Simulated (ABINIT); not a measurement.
## TiAu: single point with PBE

TiAu:

```
CELL_PARAMETERS angstrom
2.98648 0.00000 0.00000
-1.49324 2.58636 0.00000
0.00000 0.00000 4.55402
ATOMIC_POSITIONS crystal
Au 0.33333 0.66667 0.50000
Ti 0.00000 0.00000 0.00000
```

Measurements of this composition are mostly on another form, of space group No. 51.

```yaml
Program: ABINIT 10.8.3 (patched build)
Task: single point
Functional: PBE
Potentials_or_basis: JTH PAW PBE v2.0
Cutoff: 544 eV
k_mesh: 10 × 10 × 6
Occupations: fermi-dirac, width 0.05 eV
Spin: no spin polarisation
```

| Item | Value |
| --- | --- |
| Pressure | -1.0 GPa |
| Band gap on the k mesh | none (metal or under the smearing width) |
| Valence electrons inside the program's atomic spheres | Au 9.54; Ti 10.10 |

Stress tensor (GPa, compression positive):
```
-0.89  0.00  0.00
 0.00 -0.89  0.00
 0.00  0.00 -1.35
```

Levels at points of the mesh, in eV from the Fermi level:
```
           k point  band 9  band 10  band 11  band 12  band 13  band 14
(0.00, 0.00, 0.00)   -3.77    -3.77    -0.95     0.11     0.81     0.81
(0.50, 0.00, 0.00)   -2.60    -2.21    -0.67    -0.43     0.62     2.19
(0.00, 0.00, 0.50)   -4.72    -3.81    -3.81    -0.13     1.07     1.07
(0.50, 0.00, 0.50)   -2.61    -1.50    -1.21     0.52     0.82     1.35
```

Wall time 35 s on 1 thread of AMD EPYC 9R45 96-Core Processor (Zen 5), with other jobs on the host, peak memory 0.14 GiB.

The run has no spin-orbit coupling, so splittings on Au are missing.
